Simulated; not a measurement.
# VS2 (P-3m1): notebook

One crystal, VS2, is run at these levels: PBE; tasks: single point.

All numbers are computed with an electronic-structure code; they aren't measurements. Logs are shortened: lines on timing, memory, paths and dates and some standing lists are left out, and cuts for length are marked.

### Step 1. Starting point

Symmetry: P-3m1, No. 164, trigonal system. The conventional cell has a = 3.270 Å, b = 3.270 Å, c = 5.933 Å, α = 90.00°, β = 90.00°, γ = 120.00°. V (site symmetry -3m) has 6 S at 2.36 Å as nearest neighbours. S (site symmetry 3m) has 3 V at 2.36 Å as nearest neighbours.

The cell is a database's computed one.

### Step 2. Single point, PBE, collinear spin, ferromagnetic start

Contents of input.yaml:

```yaml
crystal:
  lattice:
    - [3.2696652275, 0.0, 0.0]
    - [-1.6348326138, 2.8316131489, 0.0]
    - [0.0, 0.0, 5.93307177]
  atoms:
    - { symbol: V, position: [0.0, 0.0, 0.0], spin: 2.0 }
    - { symbol: S, position: [0.3333333333, 0.6666666667, 0.23937667] }
    - { symbol: S, position: [0.6666666667, 0.3333333333, 0.76062333] }
hamiltonian:
  xc: pbe
  pseudopotentials: { kind: paw }
magnetization:
  spin_polarized: true
kpoints:
  mp_grid: { grid: [9, 9, 5] }
scf:
  occupations: { method: gaussian, width: 0.019 }
output:
  forces: true
  stress: true
  eigenvalues: true
  write_density: true
  write_potential: true
  elf: true
  volumetric_format: npy
```

Potentials or basis: built-in PAW.

Launch:

```bash
> dft run input.yaml --threads 2 --pin off --max-ram 5632MiB --backend cpu --events-out ev --progress --plain --runs-dir out
```

Output:

```text
Warning: RAYON_NUM_THREADS=2 ignored (pool sized by the plan → 2); use --threads N
Engine: dft, x86_64-unknown-linux-gnu
Pseudopotentials: kind: paw
Pseudopotential: V, paw, valence charge 13, recommended cutoff 420 eV (normal), V.paw
Pseudopotential: S, paw, valence charge 6, recommended cutoff 420 eV (normal), S.paw
Functional definition: PBE
  parameter kappa = 0.804
  parameter beta = 0.06672455060314922
  exchange = pbe_x(kappa = kappa, mu = beta*pi^2/3)
  correlation = pbe_c(beta = beta)
Crystal: 3 atoms, lattice volume = 54.931 Å³
Basis set: ecut = 420 eV, 1087 PW (Γ), exchange–correlation on 48×48×80 points (8 copies of the dense FFT grid, shifted against one another)
Bands: 18, of which v1, the nominal top of the filled ones, is band 13 counted from 1 (12 counted from 0)
Symmetry: 12 space group operations
Space group: P-3m1 (ITA 164), of the structure as read, at distance tolerance 3.8e-5 Å
Magnetic group: BNS 164.85 (UNI 1315), of the structure as read, at distance tolerance 3.8e-5 Å
k-points: 50 of 405
Non-local potential: V, projectors of the file, l = 0: 3, l = 1: 2, l = 2: 3, l = 3: 1
Non-local potential: S, projectors of the file, l = 0: 2, l = 1: 2, l = 2: 2
PAW form: soft (Blöchl's): semilocal exchange-correlation on the pseudo side does not see the compensation charge
PAW one-centre angular grid: V, 590 points (default); XC on 64 Gauss nodes
PAW one-centre angular grid: S, 110 points (default); XC on 64 Gauss nodes
Initial density: superposition of atomic densities (chi_scale 0.1, normalization cell, long waves kept (reshape's long-wave potential 0.05 eV rms))
Starting moments: Σ|m| = 2 μB on 1 of 3 sites
Initial wavefunctions: pseudopotential atomic-orbital guess
Functional: x = pbe(κ = 0.804, μ = 0.2195149727645171), c = pbe(β = 0.06672455060314922)
SCF iter   1: F=—  HF=-4720.108807 eV  |F-HF|=—  |Δ(HF+E_count)|=         —  Δρ=6.24e-2 (↑6.24e-2 ↓3.65e-2)  dr2=2.13e0  dr2_m=9.74e-1  M=0.735 μB ∫|m|=0.904 μB  β_m=0.30  ethr=3.10e-3  ⟨swp⟩=6.0  Hψ=9307  notcnv=0
Mixer restart at iter 1: flushing history
preconditioner: auto → Kerker (q_TF=auto, 2.393 Å⁻¹)  [metal: Δε(μ)=0.010 eV  Ē_g=8.470 eV  σ=0.019 eV  W_gap=0.29  n_scr=10 (ndim 8)  ℏωp=20.7 eV  f_vac=0.002  D(μ)=2.04/eV (n_scr^D=22)]
spin=Collinear: Kerker preconditioning applied to the charge; magnetization (m = ρ↑ − ρ↓) channel mixes plain (no charge-response kernel on spin).
SCF iter   2: F=—  HF=-4719.344459 eV  |F-HF|=—  |Δ(HF+E_count)|=   7.64e-1  Δρ=3.40e-2 (↑3.40e-2 ↓3.02e-2)  dr2=1.34e0  dr2_m=4.01e-1  M=0.776 μB ∫|m|=0.972 μB  β_m=0.52  ethr=3.10e-3  ⟨swp⟩=2.2  Hψ=3256  notcnv=0  defer=89
SCF iter   3: F=—  HF=-4719.191917 eV  |F-HF|=—  |Δ(HF+E_count)|=   1.53e-1  Δρ=1.29e-2 (↑7.14e-3 ↓1.29e-2)  dr2=7.23e-1  dr2_m=2.12e-2  M=0.807 μB ∫|m|=1.039 μB  β_m=0.76  ethr=3.10e-3  ⟨swp⟩=2.1  Hψ=2797  notcnv=0  defer=97
SCF iter   4: F=—  HF=-4719.083350 eV  |F-HF|=—  |Δ(HF+E_count)|=   1.09e-1  Δρ=4.29e-3 (↑4.29e-3 ↓2.97e-3)  dr2=7.98e-2  dr2_m=8.17e-4  M=0.776 μB ∫|m|=1.002 μB  β_m=0.88  ethr=2.89e-3  ⟨swp⟩=2.1  Hψ=2850  notcnv=0  defer=100
SCF iter   5: F=—  HF=-4719.094197 eV  |F-HF|=—  |Δ(HF+E_count)|=   1.08e-2  Δρ=4.13e-3 (↑4.13e-3 ↓2.51e-3)  dr2=3.08e-2  dr2_m=6.00e-4  M=0.738 μB ∫|m|=0.969 μB  β_m=0.94  ethr=3.19e-4  ⟨swp⟩=2.1  Hψ=3037  notcnv=0  defer=100
SCF iter   6: F=—  HF=-4719.098759 eV  |F-HF|=—  |Δ(HF+E_count)|=   4.56e-3  Δρ=2.81e-3 (↑2.81e-3 ↓1.34e-3)  dr2=1.41e-2  dr2_m=3.99e-4  M=0.759 μB ∫|m|=0.981 μB  β_m=0.97  ethr=1.23e-4  ⟨swp⟩=2.7  Hψ=3441  notcnv=0  defer=100
SCF iter   7: F=—  HF=-4719.099756 eV  |F-HF|=—  |Δ(HF+E_count)|=   9.97e-4  Δρ=6.45e-4 (↑6.45e-4 ↓3.32e-4)  dr2=1.03e-3  dr2_m=1.62e-5  M=0.752 μB ∫|m|=0.970 μB  β_m=0.98  ethr=5.63e-5  ⟨swp⟩=2.1  Hψ=2698  notcnv=0  defer=99
SCF iter   8: F=—  HF=-4719.099902 eV  |F-HF|=—  |Δ(HF+E_count)|=   1.46e-4  Δρ=8.71e-5 (↑8.71e-5 ↓5.81e-5)  dr2=1.99e-5  dr2_m=7.45e-7  M=0.748 μB ∫|m|=0.967 μB  β_m=0.99  ethr=4.11e-6  ⟨swp⟩=2.2  Hψ=2775  notcnv=0  defer=99
SCF iter   9: F=—  HF=-4719.099922 eV  |F-HF|=—  |Δ(HF+E_count)|=   2.06e-5  Δρ=7.05e-5 (↑7.05e-5 ↓1.68e-5)  dr2=5.39e-6  dr2_m=5.61e-7  M=0.748 μB ∫|m|=0.968 μB  β_m=1.00  ethr=7.98e-8  ⟨swp⟩=2.0  Hψ=2523  notcnv=0  defer=99
SCF iter  10: F=—  HF=-4719.099923 eV  |F-HF|=—  |Δ(HF+E_count)|=   7.96e-7  Δρ=1.04e-5 (↑1.04e-5 ↓3.71e-6)  dr2=7.16e-8  dr2_m=1.66e-8  M=0.748 μB ∫|m|=0.968 μB  β_m=1.00  ethr=2.16e-8  ⟨swp⟩=2.2  Hψ=2497  notcnv=0  defer=99
SCF iter  11: F=—  HF=-4719.099923 eV  |F-HF|=—  |Δ(HF+E_count)|=   5.65e-8  Δρ=1.03e-6 (↑8.70e-7 ↓1.03e-6)  dr2=1.87e-9  dr2_m=6.83e-11  M=0.748 μB ∫|m|=0.968 μB  β_m=1.00  ethr=2.86e-10  ⟨swp⟩=2.0  Hψ=2913  notcnv=0  defer=99
SCF iter  12: F=-4719.099923 eV  HF=-4719.099923 eV  |F-HF|=1.72e-8  |Δ(HF+E_count)|=   3.79e-9  Δρ=2.88e-6 (↑2.88e-6 ↓1.84e-6)  dr2=1.87e-8  dr2_m=2.29e-10  M=0.748 μB ∫|m|=0.968 μB  ethr=7.48e-12  ⟨swp⟩=11.2  Hψ=10817  notcnv=0
SCF 1 converged in 12 iterations: F = -4719.099923 eV  dr2 = 1.87e-8
SCF converged after 12 iterations
Magnetization: 0.7480 μB (12.8740 up, 12.1260 down)
Absolute magnetization: 0.9681 μB (∫|ρ↑−ρ↓|, with the PAW one-centre terms)
Spin contamination: 0.0314 ħ² per cell (⟨S²⟩ above its minimum at these occupations)
Per-site moments (μB) at R_I (Å): [(0.6868059371516032, 0.9744651339021521), (-0.035995203653367475, 0.9744651339021525), (-0.03599520365336738, 0.9744651339021521)]
Free energy (F): -4719.099923 eV
Harris-Foulkes:  -4719.099923 eV  (|F-HF|=1.72e-8)
Internal energy: -4719.099513 eV  (E = F + TS)
E sigma→0 (E₀):  -4719.099718 eV
Entropy (-TS):   -0.000410 eV (-0.137 meV/atom)
Fermi energy:    8.317933 eV
--- Per-component energies (eV) ---
  E_band       = -245.681738
  E_kinetic    = 548.356664
  E_local      = -2092.221245  (includes V_loc(G=0)·N_el)
  E_nonlocal   = 10.107019
  E_hartree    = 916.949143
  E_xc         = -324.447372
  E_vxc        = -339.947189  (∫ρ·V_xc dr)
  E_paw        = -2312.266780  (= ΣΔE_a)
  E_vpaw       = -205.868370  (= ΣTr[D̂ρ^β])
  E_aug_tail   = 0.000270  (compensation charges beyond the density's cutoff)
  E_ewald      = -1465.577212
  E_smearing   = -0.000410  (= −TS)
  E_closure    = -0.000000  (closes the sum)
  Σ components = -4719.099923   (vs F -4719.099923, Δ=0.00e0)
--- Forces (eV/Å), atoms counted from 1 ---
  atom   1  V     -0.00000000    -0.00000000     0.00000000
  atom   2  S      0.00000000    -0.00000000     0.16404075
  atom   3  S     -0.00000000     0.00000000    -0.16404075
  max |Σ_I F_I| component: 2.31e-18 eV/Å
--- Stress (GPa, compression-positive) ---
       -2.144434      -0.000000       0.000000
       -0.000000      -2.144434       0.000000
       -0.000000       0.000000       2.344576
  P = ⅓ Tr σ = -0.6481 GPa (-6.481 kbar)
--- Band table (eV; the first three rows and the last of 100) ---
  k-point 0 ↑: bands = ["-56.9530", "-30.7749", "-30.7749", "-30.7148", "-6.0980", "-4.4731", "2.4035", "5.1261", "5.1261", "7.6201", "7.6702", "7.6702", "8.0405", "8.4747", "8.4747", "11.3616", "11.3616", "14.6870"]
  k-point 1 ↑: bands = ["-56.9531", "-30.7749", "-30.7749", "-30.7148", "-6.0308", "-4.5973", "2.7115", "5.1319", "5.1319", "6.7898", "7.6679", "7.6679", "8.4407", "8.4407", "8.4596", "11.4191", "11.4191", "14.7104"]
  k-point 2 ↑: bands = ["-56.9530", "-30.7749", "-30.7749", "-30.7148", "-5.8950", "-4.8208", "3.3838", "5.1413", "5.1413", "5.7426", "7.6643", "7.6643", "8.3874", "8.3874", "8.6841", "11.5116", "11.5116", "14.8413"]
  k-point 49 ↓: bands = ["-56.1720", "-30.1192", "-30.1192", "-29.8758", "-3.9080", "-3.9080", "3.4771", "3.4771", "3.8047", "4.9125", "5.6061", "5.6061", "9.2997", "9.4677", "9.4677", "11.3381", "11.3381", "15.9550"]
```

Wall time 2 s (2 threads of AMD EPYC 9R45 (Zen 5), shared host); peak memory 0.45 GiB.

What came out:

* Free energy: -4719.0999 eV
* Pressure: -0.6 GPa
* Largest force: 0.164 eV/Å
* Band gap on the k mesh: none (metal or under the smearing width)
* Net moment: 0.75 μB per cell
* Absolute moment: 0.97 μB per cell
* Site moments: V +0.69; S -0.04 μB

Forces in eV/Å, atoms in the order of the input:
```
V    0.000  0.000  0.000
S    0.000  0.000  0.164
S    0.000  0.000 -0.164
```

Levels at points of the mesh, in eV from the Fermi level:
Spin up:
```csv
k point,band 9,band 10,band 11,band 12,band 13,band 14,band 15,band 16,band 17,band 18
"(0.00, 0.00, 0.00)",-3.19,-0.70,-0.65,-0.65,-0.28,0.16,0.16,3.04,3.04,6.37
```
Spin down:
```csv
k point,band 8,band 9,band 10,band 11,band 12,band 13,band 14,band 15,band 16,band 17
"(0.00, 0.00, 0.00)",-3.00,-3.00,-0.71,0.09,0.09,0.16,0.16,0.45,3.22,3.22
```

Caveat: this functional lacks dispersion, which binds the layers, so the pressure and a relaxed spacing across them are unreliable. With open d or f shells a metallic result of PBE can be an artefact of self-interaction; +U or a hybrid may open a gap.

### Step 3. Single point, PBE, collinear spin, ferromagnetic start

input.yaml: that of step 2 with these lines changed.

```diff
@@ -17,3 +17,3 @@
 scf:
-  occupations: { method: gaussian, width: 0.019 }
+  occupations: { method: gaussian, width: 0.02 }
 output:
@@ -22,5 +22 @@
   eigenvalues: true
-  write_density: true
-  write_potential: true
-  elf: true
-  volumetric_format: npy
```

Potentials or basis: built-in PAW.

Launch:

```bash
> dft run input.yaml --threads 2 --pin off --max-ram 5632MiB --backend cpu --events-out ev --progress --plain --runs-dir out
```

Wall time 1.6 s (2 threads of AMD EPYC 9R45 (Zen 5), shared host); peak memory 0.45 GiB.

Results (log left out):

```
Free energy            : -4719.0999 eV
Pressure               : -0.6 GPa
Largest force          : 0.164 eV/Å
Band gap on the k mesh : none (metal or under the smearing width)
Net moment             : 0.75 μB per cell
Absolute moment        : 0.97 μB per cell
Site moments           : V +0.69; S -0.04 μB
```

Forces in eV/Å, atoms in the order of the input:
```
V    0.000  0.000  0.000
S    0.000  0.000  0.164
S    0.000  0.000 -0.164
```

Stress tensor (GPa, compression positive):
```
-2.14  0.00  0.00
 0.00 -2.14  0.00
 0.00  0.00  2.34
```

Levels at points of the mesh, in eV from the Fermi level:
Spin up:
```
           k point  band 10  band 11  band 12  band 13  band 14  band 15  band 16  band 17
(0.00, 0.00, 0.00)    -0.70    -0.65    -0.65    -0.28     0.16     0.16     3.04     3.04
```
Spin down:
| k point | band 9 | band 10 | band 11 | band 12 | band 13 | band 14 | band 15 | band 16 |
| --- | --- | --- | --- | --- | --- | --- | --- | --- |
| (0.00, 0.00, 0.00) | -3.00 | -0.71 | 0.09 | 0.09 | 0.16 | 0.16 | 0.45 | 3.22 |

Caveat: this functional lacks dispersion, which binds the layers, so the pressure and a relaxed spacing across them are unreliable. With open d or f shells a metallic result of PBE can be an artefact of self-interaction; +U or a hybrid may open a gap.

(Continued in part 2 of 2.)
